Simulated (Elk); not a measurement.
The system is BaO.

```
Ba O
1.0
     0.00000    2.75000    2.75000
     2.75000    0.00000    2.75000
     2.75000    2.75000    0.00000
Ba O
1 1
Direct
  0.00000 0.00000 0.00000
  0.50000 0.50000 0.50000
```

Base run:

```yaml
Program: Elk 11.2.3 (patched build)
Functional: PBE
Potentials_or_basis: APW+lo
rgkmax: 8
k_mesh: 8 × 8 × 8
Occupations: fermi-dirac, width 0.05 eV
Spin: spin-orbit coupling, no magnetisation
```

Its results: band gap on the k mesh 1.94 eV, direct.

Problem. The run is repeated on the same cell with these changes: spin from spin-orbit coupling, no magnetisation to no spin polarisation; tasks from [0, 21] to [0, 21, 33, 43, 53]. What comes out?

Solution. Band gap on the k mesh 1.99 eV, direct.

Caveats: spin-orbit coupling enters by a second variation, which tends to give splittings of heavy p shells too low and no reliable volumes (some runs); spin-orbit coupling is left out, which moves the levels of the heavy elements (some runs).

Wall time of the runs with 2 atoms in the input: PBE band structure, 15 s; PBE band structure with spin-orbit coupling, 66 s. They ran on 4 threads of Arm Neoverse V1. Launch command: `OMP_NUM_THREADS=4 elk`. This isn't a like-for-like benchmark. The hosts were shared with other jobs.
